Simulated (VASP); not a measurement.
# Fe3Si (Fm-3m) in VASP: band structure with PBEsol

Aim: the band structure of Fe3Si with PBEsol.

Everything below comes from runs of VASP 6.6.1. Logs are shortened: lines on timing, memory, paths and dates and some standing lists are left out, and cuts for length are marked.

### Step 1. The crystal as given

It takes space group Fm-3m (No. 225, cubic). The conventional cell has a = 5.532 Å, b = 5.532 Å, c = 5.532 Å, α = 90.00°, β = 90.00°, γ = 90.00°. Fe (site symmetry m-3m) has 8 Fe at 2.40 Å as nearest neighbours. Around Fe (site symmetry -43m) lie 4 Fe at 2.40 Å and 4 Si at 2.40 Å. Si (site symmetry m-3m) is surrounded by 8 Fe at 2.40 Å.

### Step 2. Band structure, PBEsol, collinear spin, ferromagnetic start

File INCAR:

```
SYSTEM = Fe3Si
  PREC = Accurate
  ENCUT = 520
  EDIFF = 1E-7
  ISMEAR = 0
  SIGMA = 1.0
  LREAL = .FALSE.
  LASPH = .TRUE.
  NELM = 100
  ALGO = Normal
  ISIF = 2
  LWAVE = .FALSE.
  LCHARG = .FALSE.
  ISPIN = 2
  MAGMOM = 2.5 2.5 2.5 0
  LORBIT = 11
  LMAXMIX = 4
  GGA = PS
  NBANDS = 26
```

File KPOINTS:

```
regular mesh
0
G
  14 14 14
  0 0 0
```

File POSCAR:

```
Fe3Si                                   
1.0
    0.0000000000      2.7662000125      2.7662000125
    2.7662000125      0.0000000000      2.7662000125
    2.7662000125      2.7662000125     -0.0000000000
  Fe              Si            
     3     1
Direct
     0.5000000000000000    0.5000000000000000    0.5000000000000000
     0.2500000000000000    0.2500000000000000    0.2500000000000000
     0.7500000000000000    0.7500000000000000    0.7500000000000000
     0.0000000000000000    0.0000000000000000    0.0000000000000000
```

File KPOINTS_OPT:

```
path GXWKGLUWLK,UX
15
line-mode
reciprocal
 0.0000000000  0.0000000000  0.0000000000  G
 0.5000000000  0.0000000000  0.5000000000  X

 0.5000000000  0.0000000000  0.5000000000  X
 0.5000000000  0.2500000000  0.7500000000  W

 0.5000000000  0.2500000000  0.7500000000  W
 0.3750000000  0.3750000000  0.7500000000  K

 0.3750000000  0.3750000000  0.7500000000  K
 0.0000000000  0.0000000000  0.0000000000  G

 0.0000000000  0.0000000000  0.0000000000  G
 0.5000000000  0.5000000000  0.5000000000  L

 0.5000000000  0.5000000000  0.5000000000  L
 0.6250000000  0.2500000000  0.6250000000  U

 0.6250000000  0.2500000000  0.6250000000  U
 0.5000000000  0.2500000000  0.7500000000  W

 0.5000000000  0.2500000000  0.7500000000  W
 0.5000000000  0.5000000000  0.5000000000  L

 0.5000000000  0.5000000000  0.5000000000  L
 0.3750000000  0.3750000000  0.7500000000  K

 0.6250000000  0.2500000000  0.6250000000  U
 0.5000000000  0.0000000000  0.5000000000  X
```

Potentials or basis: VASP PAW PBE potentials, release 64 (Fe, Si).

On the command line:

```console
cat potpaw_PBE.64/Fe/POTCAR potpaw_PBE.64/Si/POTCAR > POTCAR
mpirun -np 1 vasp_std > vasp.out
```

OUTCAR:

```text
SYSTEM = Fe3Si
   PREC = Accurate
   ENCUT = 520
   EDIFF = 1E-7
   ISMEAR = 0
   LREAL = .FALSE.
   LASPH = .TRUE.
   NELM = 100
   ISIF = 2
   ISPIN = 2
   LORBIT = 11
   GGA = PS

 ion  position               nearest neighbor table
   1  0.500  0.500  0.500-   2 2.40   2 2.40   2 2.40   2 2.40   3 2.40   3 2.40   3 2.40   3 2.40
                             4 2.77   4 2.77   4 2.77   4 2.77   4 2.77   4 2.77
   2  0.250  0.250  0.250-   4 2.40   4 2.40   4 2.40   1 2.40   4 2.40   1 2.40   1 2.40   1 2.40
                             3 2.77   3 2.77   3 2.77   3 2.77   3 2.77   3 2.77
   3  0.750  0.750  0.750-   1 2.40   1 2.40   1 2.40   1 2.40   4 2.40   4 2.40   4 2.40   4 2.40
                             2 2.77   2 2.77   2 2.77   2 2.77   2 2.77   2 2.77
   4  0.000  0.000  0.000-   3 2.40   3 2.40   3 2.40   2 2.40   3 2.40   2 2.40   2 2.40   2 2.40
                             1 2.77   1 2.77   1 2.77   1 2.77   1 2.77   1 2.77

  LATTYP: Found a face centered cubic cell.
 ALAT       =     5.5324000250

  Lattice vectors:

 A1 = (   0.0000000000,   2.7662000125,   2.7662000125)
 A2 = (   2.7662000125,   0.0000000000,   2.7662000125)
 A3 = (   2.7662000125,   2.7662000125,   0.0000000000)

Analysis of symmetry for initial positions (statically):
=====================================================================
 Subroutine PRICEL returns:
 Original cell was already a primitive cell.

 Routine SETGRP: Setting up the symmetry group for a
 face centered cubic supercell.

 Subroutine GETGRP returns: Found 48 space group operations
 (whereof 48 operations were pure point group operations)
 out of a pool of 48 trial point group operations.

The static configuration has the point symmetry O_h .

Analysis of symmetry for dynamics (positions and initial velocities):
=====================================================================
 Subroutine PRICEL returns:
 Original cell was already a primitive cell.

 Routine SETGRP: Setting up the symmetry group for a
 face centered cubic supercell.

 Subroutine GETGRP returns: Found 48 space group operations
 (whereof 48 operations were pure point group operations)
 out of a pool of 48 trial point group operations.

The dynamic configuration has the point symmetry O_h .

Analysis of structural, dynamic, and magnetic symmetry:
=====================================================================
 Subroutine PRICEL returns:
 Original cell was already a primitive cell.

 Routine SETGRP: Setting up the symmetry group for a
 face centered cubic supercell.

 Subroutine GETGRP returns: Found 48 space group operations
 (whereof 48 operations were pure point group operations)
 out of a pool of 48 trial point group operations.

The overall configuration has the point symmetry O_h .

 Subroutine INISYM returns: Found 48 space group operations
 (whereof 48 operations are pure point group operations),
 and found     1 'primitive' translations

----------------------------------------------------------------------------------------

                                     Primitive cell

  volume of cell :      42.3332

  direct lattice vectors                    reciprocal lattice vectors
     0.000000000  2.766200013  2.766200013    -0.180753379  0.180753379  0.180753379
     2.766200013  0.000000000  2.766200013     0.180753379 -0.180753379  0.180753379
     2.766200013  2.766200013  0.000000000     0.180753379  0.180753379 -0.180753379

  length of vectors
     3.911997574  3.911997574  3.911997574     0.313074037  0.313074037  0.313074037

  position of ions in fractional coordinates (direct lattice)
     0.500000000  0.500000000  0.500000000
     0.250000000  0.250000000  0.250000000
     0.750000000  0.750000000  0.750000000
     0.000000000  0.000000000  0.000000000

  ion indices of the primitive-cell ions
   primitive index   ion index
                 1           1
                 2           2
                 3           3
                 4           4

----------------------------------------------------------------------------------------

 KPOINTS: regular mesh

Automatic generation of k-mesh.
 Grid dimensions read from file:
 generate k-points for:   14   14   14

 Generating k-lattice:

[... 21 lines left out ...]
  0.214286  0.000000  0.000000      8.000000
  0.285714  0.000000  0.000000      8.000000
  0.357143  0.000000  0.000000      8.000000
[... 16 lines left out ...]
  0.214286  0.142857  0.000000     24.000000
  0.285714  0.142857  0.000000     24.000000
 [... further k-points ...]
   k-points           NKPTS =    104   k-points in BZ     NKDIM =    104   number of bands    NBANDS=     26
   number of dos      NEDOS =    301   number of ions     NIONS =      4
   total plane-waves  NPLWV =  27000
   dimension x,y,z NGX =    30 NGY =   30 NGZ =   30
   dimension x,y,z NGXF=    60 NGYF=   60 NGZF=   60
   ions per type =               3   1
   NGX,Y,Z   is equivalent  to a cutoff of  12.75, 12.75, 12.75 a.u.
   NGXF,Y,Z  is equivalent  to a cutoff of  25.50, 25.50, 25.50 a.u.
 SYSTEM =  Fe3Si
   PREC   = accura    normal or accurate (medium, high low for compatibility)
   ISTART =      0    job   : 0-new  1-cont  2-samecut
   ICHARG =      2    charge: 1-file 2-atom 10-const
   ISPIN  =      2    spin polarized calculation?
   LNONCOLLINEAR =      F non collinear calculations
   LSORBIT =      F    spin-orbit coupling
   LASPH  =      T    aspherical Exc in radial PAW
   ENCUT  =  520.0 eV  38.22 Ry    6.18 a.u.   7.27  7.27  7.27*2*pi/ulx,y,z
   NELM   =    100;   NELMIN=  2; NELMDL= -5     # of ELM steps
   EDIFF  = 0.1E-06   stopping-criterion for ELM
   LREAL  =      F    real-space projection
   EDIFFG = 0.1E-05   stopping-criterion for IOM
   NSW    =      0    number of steps for IOM
   IBRION =     -1    ionic relax: 0-MD 1-quasi-New 2-CG
   NFREE  =      0    steps in history (QN), initial steepest desc. (CG)
   ISIF   =      2    stress and relaxation
   ISYM   =      2    0-nonsym 1-usesym 2-fastsym
   POTIM  = 0.5000    time-step for ionic-motion
   TEBEG  =    0.0;   TEEND  =   0.0 temperature during run
   PSTRESS=    0.0 pullay stress
   NELECT =      28.0000    total number of electrons
   NUPDOWN=      -1.0000    fix difference up-down
   EMIN   =  10.00;   EMAX   =-10.00  energy-range for DOS
   EFERMI =   0.00;   METHOD = LEGACY
   ISMEAR =     0;   SIGMA  =   1.00  broadening in eV -4-tet -1-fermi 0-gaus
   EFERMI_NEDOS =   21; number of points for ismear=-14 and -15
   IALGO  =     38    algorithm
   IMIX   =      4    mixing-type and parameters
     AMIX     =   0.40;   BMIX     =  1.00
     AMIX_MAG =   1.60;   BMIX_MAG =  1.00
  volume/ion in A,a.u.               =      10.58        71.42
  Fermi-wavevector in a.u.,A,eV,Ry     =   1.426376  2.695459 27.681701  2.034548
  Thomas-Fermi vector in A             =   2.546659
   LORBIT       =     11    0 simple, 1 ext, 2 COOP (PROOUT), +10 PAW based schemes
   GGA     = PS    functional components
   LHFCALC =     F    Hartree Fock is set to
   AEXX    =    0.0000 exact exchange contribution
   IVDW    =     0    specifies the selected vdW correction
   LEPSILON=     F    determine dielectric tensor
   LRPA    =     F    only Hartree local field effects (RPA)
 spin polarized calculation
 Gauss-broadening in eV      SIGMA  =   1.00
  energy-cutoff  :      520.00
  volume of cell :       42.33
 maximum number of plane-waves:      1158
 NGX is ok and might be reduce to    30
   NGX = 15   NGY = 15   NGZ = 15

 number of electron      27.9999996 magnetization       3.0048962

 Free energy of the ion-electron system (eV)
  ---------------------------------------------------
  ext. energy  EPLUGINS =         0.00000000
  ---------------------------------------------------
  free energy    TOTEN  =       -35.06673735 eV

  energy without entropy =      -32.69297936  energy(sigma->0) =      -33.87985836

 E-fermi :   8.5638     XC(G=0): -13.4044

 val. band max:        8.5609988852   @ k =   0.0000   0.0000   0.0000
 cond. band min:       8.5646007916   @ k =  -0.1429   0.1429   0.0000
 fundamental gap:      0.0036019064
 Fermi energy:         8.5637707524

 spin component 1

 k-point     1 :       0.0000    0.0000    0.0000
  band No.  band energies     occupation
      1      -3.3644      1.00000
      2       3.9465      1.00000
      3       3.9465      1.00000
      4       4.0481      1.00000
      5       4.0481      1.00000
      6       4.0481      1.00000
[... 685 lines left out ...]
     25      19.4048      0.00000
     26      20.1888      0.00000

 [... further k-points ...]

 spin component 2

 k-point     1 :       0.0000    0.0000    0.0000
  band No.  band energies     occupation
      1      -3.3048      1.00000
      2       4.3211      1.00000
      3       4.3211      1.00000
      4       4.3211      1.00000
      5       4.8150      1.00000
      6       4.8151      1.00000
[... 685 lines left out ...]
     25      19.7583      0.00000
     26      20.5460      0.00000

 [... further k-points ...]

------------------------ aborting loop because EDIFF is reached ----------------------------------------

  FORCE on cell =-STRESS in cart. coord.  units (eV):
  Direction    XX          YY          ZZ          XY          YZ          ZX
  --------------------------------------------------------------------------------------
  -------------------------------------------------------------------------------------
  Total        0.0032830      0.0032830      0.0032830     -0.0000000     -0.0000000      0.0000000
  in kB        0.1242520      0.1242520      0.1242520     -0.0000000     -0.0000000      0.0000000
  external PRESSURE =       0.1242520 kB  Pullay stress =       0.0000000 kB

 VOLUME and BASIS-vectors are now :
 -----------------------------------------------------------------------------
  energy-cutoff  :      520.00
  volume of cell :       42.33
      direct lattice vectors                 reciprocal lattice vectors
     0.000000000  2.766200013  2.766200013    -0.180753379  0.180753379  0.180753379
     2.766200013  0.000000000  2.766200013     0.180753379 -0.180753379  0.180753379
     2.766200013  2.766200013  0.000000000     0.180753379  0.180753379 -0.180753379

 POSITION                                       TOTAL-FORCE (eV/Angst)
 -----------------------------------------------------------------------------------
      2.76620      2.76620      2.76620        -0.000000     -0.000000     -0.000000
      1.38310      1.38310      1.38310        -0.000000     -0.000000     -0.000000
      4.14930      4.14930      4.14930         0.000000      0.000000      0.000000
      0.00000      0.00000      0.00000        -0.000000     -0.000000     -0.000000
 -----------------------------------------------------------------------------------
    total drift:                                0.000000     -0.000000      0.000000

  FREE ENERGIE OF THE ION-ELECTRON SYSTEM (eV)
  ---------------------------------------------------
  free  energy   TOTEN  =       -35.0667373534 eV

  energy  without entropy=      -32.6929793605  energy(sigma->0) =      -33.87985836

 total charge

# of ion       s       p       d       tot
------------------------------------------
    1        0.499   0.604   6.332   7.435
    2        0.465   0.623   6.491   7.579
    3        0.465   0.623   6.491   7.579
    4        0.717   0.913   0.000   1.630
--------------------------------------------------
tot          2.145   2.763  19.315  24.223

 magnetization (x)

# of ion       s       p       d       tot
------------------------------------------
    1        0.002  -0.001   1.794   1.795
    2       -0.004  -0.014   0.620   0.602
    3       -0.004  -0.014   0.620   0.602
    4        0.006  -0.015   0.000  -0.010
--------------------------------------------------
tot         -0.001  -0.044   3.035   2.990
```

Run time: 10 min. Hardware: 1 thread of Intel Xeon Platinum 8259CL at 2.50GHz (Skylake/Cascade Lake), shared host; peak memory 0.42 GiB.

What came out:

- Free energy: -35.0667 eV
- Pressure: 0.0 GPa
- Band gap along the path: none (metal or under the smearing width)
- Net moment: 3.00 μB per cell
- Site moments: Fe +1.79, +0.60; Si -0.01 μB
- Valence electrons inside the program's atomic spheres: Fe 7.43, 7.58; Si 1.63

Caveat: the PAW data sets were made with another functional, which shifts forces and pressure a little.
